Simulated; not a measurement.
BaF$_{2}$: moving Ba off its site

BaF$_{2}$, Fm-3m, a = 6.200 Å (as given, not relaxed at this level: -0.2 GPa). The program: r2SCAN, PAW, 500 eV, Γ-centred 6×6×6 mesh on 3 atoms, Gaussian smearing 0.05 eV; no spin polarisation.

```
Ba F
1.0
     0.00000    3.10005    3.10005
     3.10005    0.00000    3.10005
     3.10005    3.10005    0.00000
Ba F
1 2
Direct
  0.00000 0.00000 0.00000
  0.25000 0.25000 0.25000
  0.75000 0.75000 0.75000
```

Atom 1 (Ba) moves by x along the unit vector (0.577, -0.577, -0.577), with its periodic images; all else is held. y is the free energy of the cell over the start, F the force along the path summed over the moved atoms. Symmetry makes y even in x.

| x (Å) | y (meV) | F (eV/Å) |
| --- | --- | --- |
| -0.1000 | 18.70 | 0.38 |
| -0.0500 | 4.63 | 0.19 |
| 0.0000 | 0.00 | 0.00 |
| 0.0125 | ? | ? |
| 0.0250 | 1.16 | -0.09 |
| 0.0375 | 2.60 | -0.14 |
| 0.0625 | 7.25 | -0.23 |
| 0.0750 | 10.46 | -0.28 |
| 0.0875 | 14.28 | -0.33 |

Question: Fit y = c2 x² + c4 x⁴ to the energies of the other rows, give the force constant, and predict energy and force of the missing row.

Answer: Least squares on the rows shown. y = 1846.8 x² + 2334.4 x⁴. The force constant is 2 c2 = 3.69 eV/Å² (for all images moving together, not for a lone atom). The force −dy/dx at the missing row is -0.05 eV/Å (computed -0.05). At x = 0.0125 the fit asked for gives 0.29 meV. The run gave 0.29 meV, the same to the digits shown.

Run times: 9 of the runs behind this (r2SCAN single point; inputs of 3 atoms) needed 3.7 to 12 s of wall time each (median 9.1 s), on one thread of Arm Neoverse V1. Launch command: `dft run input.yaml --threads 1 --pin off --max-ram 2560MiB --backend cpu --events-out ev --progress --plain --runs-dir out`. The hosts were shared, so the times are rough. The program was a development build.
